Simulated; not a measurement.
NbRu under changes of volume

One of the cells (16.155 Å³/atom); the others are scaled copies at fixed shape and fractional positions:

```
CELL_PARAMETERS angstrom
2.32893 -1.63712 0.00000
2.32893 1.63712 0.00000
-0.01449 0.00000 4.23709
ATOMIC_POSITIONS crystal
Ru 0.50000 0.50000 0.50000
Nb 0.00000 0.00000 0.00000
```

The cell comes from a database or a generator and needn't be the stable form of this composition.

| Property | Result |
| --- | --- |
| Program | unnamed code |
| Functional | r2SCAN |
| Potentials or basis | built-in PAW |
| Cutoff | 500 eV (not typed: the program's choice for these potentials) |
| k mesh | 10 × 10 × 6 |
| Occupations | fermi-dirac, width 0.05 eV |
| Spin | no spin polarisation |

| volume (Å³/atom) | energy over the lowest point (meV/atom) | pressure (GPa) |
| --- | --- | --- |
| 15.186 | 14.85 | 9.3 |
| 15.509 | ? | ? |
| 15.832 | 0.00 | -1.4 |
| 16.155 | 7.74 | -6.0 |
| 16.478 | 24.20 | -10.1 |
| 16.801 | 48.46 | -13.8 |
| 17.124 | 79.72 | -17.0 |

Q: What does the run at 15.509 Å³/atom give?

A: Energy over the lowest point 1.99 meV/atom; pressure 3.6 GPa.

Worked out: A Birch-Murnaghan fit of order 3 (a polynomial in V^(-2/3)) to the other rows has its minimum at 15.73 Å³/atom with B0 = V·E''(V) = 243 GPa and B' = 4.4 at fixed shape and positions, which overstates the stiffness. It gives 1.99 meV/atom at 15.509 Å³/atom, against the run's 1.99, and -dE/dV = 3.6 GPa, against 3.6.

Energies are extrapolated to zero smearing.

Caveats: the PAW data sets come from PBE, with cores solved anew for the run's functional, which leaves a small shift of forces and pressure.

Timing: 7 timed runs behind this (r2SCAN single point; inputs of 2 atoms) needed 4.5 to 6.5 s of wall time each (median 5 s), on 2 threads of AMD EPYC 7R13 (Zen 3). Launch command: `dft run input.yaml --threads 2 --pin off --max-ram 5632MiB --backend cpu --events-out ev --progress --plain --runs-dir out`. The hosts were shared with other jobs. The program was a development build.
